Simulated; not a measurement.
Runs of the program on CrWN2. The structure is trigonal, space group R3m (No. 160). Conventional cell: a = 2.857 Å, b = 2.857 Å, c = 15.989 Å, α = 90.00°, β = 90.00°, γ = 120.00°. Around W (site symmetry 3m) lie 6 N at 2.13 to 2.14 Å. Around Cr (site symmetry 3m) lie 6 N at 2.11 Å. Around N (site symmetry 3m) lie 3 Cr at 2.11 Å and 3 W at 2.13 Å. N (site symmetry 3m) is surrounded by 3 Cr at 2.11 Å and 3 W at 2.14 Å. The cell comes from a database or a generator and needn't be the stable form of this composition.

```csv
spin,fixed moment (μB),pressure (GPa),moment (μB),largest force (eV/Å)
"collinear, program default start",0.0,(c),0.00,0.11
"collinear, ferromagnetic start",0.8,(b),0.80,(a)
"collinear, ferromagnetic start",1.5,1.5,1.50,0.26
"collinear, ferromagnetic start",6.0,46.1,6.00,0.72
"collinear, ferromagnetic start",3.0,10.8,3.00,0.73
```

Alike in all rows: task single point; level PBE; potentials or basis built-in PAW; cell as given; k mesh 9 × 9 × 9; cutoff (eV) 420; smearing fermi-dirac 0.05 eV.

Problem. Estimate the missing entries.

Solution. (a) 0.16; (b) -1.5; (c) -2.6.

Caveats: the total moment is fixed, so each spin has its own Fermi level; the thresholds are loose for stress; a cell with one magnetic atom can't hold antiferromagnetic order, which such compounds often take (some runs); the pressure on the cell as given is tens of GPa (some runs).

Timing: 5 timed runs behind this (PBE single point; inputs of 4 atoms) took 6.3 to 21 s of wall time each (median 15 s), on 2 threads of Arm Neoverse V2. Launch command: `dft run input.yaml --threads 2 --pin off --max-ram 5632MiB --backend cpu --events-out ev --progress --plain --runs-dir out`. The hosts were shared, so the times are rough. The program was a development build.
